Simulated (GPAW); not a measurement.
# In2O3 (P1) in GPAW: single point with LDA

Aim: the single point of In2O3 with LDA.

Program: GPAW 26.7.0. These are calculated values, not measurements. Logs are shortened: lines on timing, memory, paths and dates and some standing lists are left out, and cuts for length are marked. The log counts tension as positive stress, the text compression.

### Step 1. The cell of the first run

The typed cell holds 10 atoms: a = 5.817 Å, b = 5.358 Å, c = 5.892 Å, α = 54.78°, β = 55.17°, γ = 55.95°.

### Step 2. Single point, LDA

Contents of run.py:

```python
from ase import Atoms
from ase.dft.bandgap import bandgap
from ase.io import write
from ase.units import GPa
from gpaw import GPAW, PW

atoms = Atoms(['In', 'In', 'In', 'In', 'O', 'O', 'O', 'O', 'O', 'O'],
              cell=[[2.86950575, 1.4270527, 4.85489942],
                    [-2.38126069, 1.2917856, 4.62225125],
                    [0.12697779, -3.25069831, 4.91275409]],
              scaled_positions=[[0.3781845, 0.33463401, 0.35311944],
                                [0.15353579, 0.15324229, 0.11372413],
                                [0.6358817, 0.63753557, 0.64697979],
                                [0.84771984, 0.85672213, 0.86085149],
                                [0.55239101, 0.95596735, 0.26147099],
                                [0.24240356, 0.54922666, 0.96491838],
                                [0.95625416, 0.26198322, 0.53555808],
                                [0.44777588, 0.05387229, 0.74736003],
                                [0.75246283, 0.44895577, 0.04390868],
                                [0.03339072, 0.74786072, 0.472109]],
              pbc=True)

calc = GPAW(mode=PW(600),
            xc='LDA',
            kpts={'size': (3, 3, 3), 'gamma': True},
            occupations={'name': 'fermi-dirac', 'width': 0.05},
            nbands=69,
            maxiter=120,
            txt='gpaw.txt')
atoms.calc = calc
energy = atoms.get_potential_energy()
forces = atoms.get_forces()
stress = atoms.get_stress()
calc.write('gs.gpw')
write('result.traj', atoms)
print(f'Energy: {energy:.6f} eV')
print('Forces (eV/A):')
print(forces.round(4))
print('Stress (GPa):', (stress / GPa).round(3))
print('Fermi level:', round(calc.get_fermi_level(), 4), 'eV')
print(f'Gap: {bandgap(calc)[0]:.4f} eV, direct: {bandgap(calc, direct=True)[0]:.4f} eV')
```

Potentials or basis: the program's PAW data sets (release 1.2.1) made for this functional, pw.

Launch:

```bash
$ OMP_NUM_THREADS=1 python run.py
```

gpaw.txt:

```text
__  _  _
 | _ |_)|_||  |
 |__||  | ||/\| - 26.7.0

Input parameters:
  mode=PW(ecut=600.0),
  kpts=MonkhorstPack(size=(3, 3, 3), gamma=True),
  maxiter=120,
  nbands=69,
  occupations=Occupations(name='fermi-dirac', width=0.05),
  xc=XC(name='LDA')

Diagonalizing LCAO Hamiltonian
Converting LCAO to pw mode

             In

            OIn
                  O
          O
                O
        O
             IO

             In

Atoms  # Å, Bohr magnetons
|   | symbol |         x |         y |         z |    initial magnetic moments |
|---|--------|-----------|-----------|-----------|-----------------------------|
| 0 |     In |  0.333190 | -0.175920 |  5.117599 | ( 0.0000,  0.0000,  0.0000) |
| 1 |     In |  0.090102 |  0.047377 |  2.012424 | ( 0.0000,  0.0000,  0.0000) |
| 2 |     In |  0.388680 | -0.372140 |  9.212444 | ( 0.0000,  0.0000,  0.0000) |
| 3 |     In |  0.501767 | -0.481926 | 12.304731 | ( 0.0000,  0.0000,  0.0000) |
| 4 |      O | -0.658117 |  1.173233 |  8.385067 | ( 0.0000,  0.0000,  0.0000) |
| 5 |      O | -0.489750 | -2.081253 |  8.455915 | ( 0.0000,  0.0000,  0.0000) |
| 6 |      O |  2.188130 | -0.037887 |  8.484535 | ( 0.0000,  0.0000,  0.0000) |
| 7 |      O |  1.251510 | -1.720851 |  6.094514 | ( 0.0000,  0.0000,  0.0000) |
| 8 |      O |  1.095691 |  1.511025 |  5.944030 | ( 0.0000,  0.0000,  0.0000) |
| 9 |      O | -1.625089 | -0.520958 |  5.938264 | ( 0.0000,  0.0000,  0.0000) |

Unit cell  # Å
| periodic |         x |         y |        z |  lengths |    angles |
|----------|-----------|-----------|----------|----------|-----------|
|      yes |  2.869506 |  1.427053 | 4.854899 | 5.817267 | 54.779231 |
|      yes | -2.381261 |  1.291786 | 4.622251 | 5.357641 | 55.171034 |
|      yes |  0.126978 | -3.250698 | 4.912754 | 5.892225 | 55.949646 |

Number of symmetries: 1
Symmetry operations  # r_c * U_cc + t_c -> r_c
|   | kind |            matrix            |
|---|------|------------------------------|
| 0 |  E   |  1, 0, 0,  0, 1, 0,  0, 0, 1 |

BZ-sampling:
  Number of BZ points: 27
  Number of IBZ points: 14

  Monkhorst-Pack size: [3, 3, 3]
  Monkhorst-Pack shift: [0, 0, 0]

K-points  # in reciprocal-cell coordinates
|     |                                coordinates |     weight |
|-----|--------------------------------------------|------------|
|   0 | (  0.00000000,   0.00000000,   0.00000000) | 0.03703704 |
|   1 | (  0.00000000,   0.00000000,   0.33333333) | 0.07407407 |
|   2 | (  0.00000000,   0.33333333,  -0.33333333) | 0.07407407 |
|   3 | (  0.00000000,   0.33333333,   0.00000000) | 0.07407407 |
|   4 | (  0.00000000,   0.33333333,   0.33333333) | 0.07407407 |
|   5 | (  0.33333333,  -0.33333333,  -0.33333333) | 0.07407407 |
|   6 | (  0.33333333,  -0.33333333,   0.00000000) | 0.07407407 |
|   7 | (  0.33333333,  -0.33333333,   0.33333333) | 0.07407407 |
|   8 | (  0.33333333,   0.00000000,  -0.33333333) | 0.07407407 |
|   9 | (  0.33333333,   0.00000000,   0.00000000) | 0.07407407 |
| ... |                                            |            |
|  13 | (  0.33333333,   0.33333333,   0.33333333) | 0.07407407 |

Plane wave coefficients: 3875
Cutoff: 600.0 eV

Spin-components: 1 (collinear spins)
Bands:           69
Projectors:      54
Spin-degeneracy: 2
Datatype:        complex128

Parallelization:
  kpt:    1
  domain: 1
  band:   1

Density:
  Valence electrons: 88.0
  Components: 1
  Grid points: [35 32 35]
  Charge: 0.0  # |e|

Potential:
  Grid points: [35 32 35]

species:
  In:
    name:    Indium
    Z:       49.0
    valence: 13
    core:    36
    charge:  0.0  # [|e|]
    compensation charges:
      type: gauss
      rc: 0.36  # [Å]
      lmax: 2
    cutoffs:
      filter: 2.09  # [Å]
      core: 2.48  # [Å]
    projectors
    | kind |    occ | energy [eV] | rcut [Å] |
    |------|--------|-------------|----------|
    |   5s |  2.000 |      -8.474 |    1.185 |
    |   5p |  1.000 |      -2.700 |    1.244 |
    |   4d | 10.000 |     -18.723 |    1.148 |
    |    s |        |      18.738 |    1.185 |
    |    p |        |      24.512 |    1.244 |
    |    d |        |       8.489 |    1.148 |

    Using partial waves for In as LCAO basis

  O:
    name:    Oxygen
    Z:       8.0
    valence: 6
    core:    2
    charge:  0.0  # [|e|]
    compensation charges:
      type: gauss
      rc: 0.21  # [Å]
      lmax: 2
    cutoffs:
      filter: 1.17  # [Å]
      core: 0.83  # [Å]
    projectors
    | kind |    occ | energy [eV] | rcut [Å] |
    |------|--------|-------------|----------|
    |   2s |  2.000 |     -23.752 |    0.688 |
    |   2p |  4.000 |      -9.195 |    0.598 |
    |    s |        |       3.459 |    0.688 |
    |    p |        |      18.016 |    0.598 |
    |    d |        |       0.000 |    0.619 |

    Using partial waves for O as LCAO basis

Reference energy: -651504.610097  # eV

eigensolver:
  PPCG
  Converge bands: occupied
  niter=2

density mixing:
  MSR1-Mixer
  Pratt-step length: 0.05
  Maximum mixing coefficient: 0.75
  Old densities: 10
  SVD Regularization: 0.005
  Good broyden scale: 1.0
  Trust region scale: 1.0
  Backstep threshold: 4.0
  History deletion threshold: 6.0
  Fourier metric: weight=20.0, sigma=0.015

occupation numbers:
  Fermi-Dirac:
    width: 0.0500  # eV

poisson solver:
  ecut: 4800.0  # eV

xc functional:
  name: None

convergence criteria:
- Maximum [total energy] change in last 3 cyles: 0.0005 eV / valence electron
- Maximum integral of absolute [dens]ity change: 0.0001 electrons / valence electron
- Maximum integral of absolute [eigenst]ate change: 4e-08 eV^2 / valence electron
maximum number of iterations: 120

SCF iterations
|iter     | |      energy | eigst |  dens |
|---------|-|-------------|-------|-------|
|iter:   1| |  -73.344555 | +0.12 |       |
|iter:   2| |  -70.911533 | -1.37 | -0.92 |
|iter:   3| |  -64.225852 | -0.46 | -0.97 |
|iter:   4| |  -64.140250 | -2.66 | -1.54 |
|iter:   5| |  -64.112828 | -3.30 | -1.83 |
|iter:   6| |  -64.112436c| -4.13 | -2.80 |
|iter:   7| |  -64.112150c| -4.88 | -3.08 |
|iter:   8| |  -64.112168c| -6.04 | -3.51 |
|iter:   9| |  -64.112167c| -6.58 | -4.12c|
|iter:  10| |  -64.112165c| -7.36 | -4.42c|
|iter:  11| |  -64.112165c| -7.99c| -5.24c|

Converged in 11 steps
Energy contributions relative to reference atoms: (reference = -651504.610097)

Energy contributions:
  Kinetic:         198.768167
  Coulomb:        -173.006269
  Zero:              0.188548
  External:          0.000000
  Xc:              -90.062612
  Entropy:          -0.000000
  Spinorbit:         0.000000
  ----------------------------
  Free energy:     -64.112166
  Extrapolated:    -64.112165

dipole moment: (-1.281194, 0.389685, -0.418959)  # |e|*Ang

Fermi level: 7.433
Eigenvalues  # (at kpt = [0.000, 0.000, 0.000])
| band index |      eig [eV] | occ [0-2] |
|------------|---------------|-----------|
|          0 |       -11.765 |     2.000 |
|        ... |               |           |
|         36 |         5.516 |     2.000 |
|         37 |         5.777 |     2.000 |
|         38 |         5.826 |     2.000 |
|         39 |         5.891 |     2.000 |
|         40 |         5.995 |     2.000 |
|         41 |         6.490 |     2.000 |
[... 8 lines left out ...]
|         50 |        16.304 |     0.000 |
|         51 |        16.552 |     0.000 |
|        ... |               |           |
|         68 |        26.215 |     0.000 |

Gap: 1.444 eV
Transition (v -> c):
  (s=0, k=10, n=43, [0.33, 0.00, 0.33]) -> (s=0, k=0, n=44, [0.00, 0.00, 0.00])
Direct/indirect transitions are different
Direct gap: 1.488 eV
Transition at: (s=0, k=0, n=43, [0.00, 0.00, 0.00])

Forces  # eV/Ang
|        x |        y |        z |
|----------|----------|----------|
| -3.73743 | -0.23082 |  1.42038 |  # In   0
|  0.32702 | -2.68666 | -0.24089 |  # In   1
|  0.28862 | -0.27600 |  0.54226 |  # In   2
| -0.26276 |  0.65773 |  0.81577 |  # In   3
|  1.53477 |  0.71873 | -2.63713 |  # O    4
| -0.61310 |  0.70012 |  0.52989 |  # O    5
|  1.04544 | -0.14670 | -0.69624 |  # O    6
|  0.57835 |  0.22261 |  0.33957 |  # O    7
|  0.24482 | -0.03221 | -0.17863 |  # O    8
|  0.59370 |  1.07285 |  0.10531 |  # O    9

Stress tensor  # eV/Ang^3
|         x |         y |         z |
|-----------|-----------|-----------|
| -0.112776 |  0.033814 |  0.060327 |
|  0.033814 | -0.073412 | -0.031365 |
|  0.060327 | -0.031365 | -0.056911 |

# Writing to gs.gpw (mode='')
```

Wall time 1.9 min (1 thread of Arm Neoverse V1, shared host); peak memory 0.29 GiB.

Results:

```
Free energy            : -64.1122 eV
Pressure               : 13.0 GPa
Largest force          : 4.005 eV/Å
Band gap on the k mesh : 1.44 eV, indirect (least direct gap 1.49 eV)
```

Forces on the atoms (eV/Å):
```
In  -3.737 -0.231  1.420
In   0.327 -2.687 -0.241
In   0.289 -0.276  0.542
In  -0.263  0.658  0.816
O    1.535  0.719 -2.637
O   -0.613  0.700  0.530
O    1.045 -0.147 -0.696
O    0.578  0.223  0.340
O    0.245 -0.032 -0.179
O    0.594  1.073  0.105
```

Levels at points of the mesh, in eV from the valence-band top:
```
           k point  band 41  band 42  band 43  band 44  band 45  band 46  band 47  band 48
(0.00, 0.00, 0.00)    -0.69    -0.19    -0.16    -0.04     1.44     5.29     6.61     7.45
```

Caveat: the k mesh is coarse (spacing up to 0.51 Å⁻¹), so the values aren't converged; the cutoff is short for stress and forces, so pressures can be off by a GPa or more; spin-orbit coupling is left out, which moves the levels of the heavy elements; an odd mesh through Γ misses points on the zone boundary, where band edges often lie.
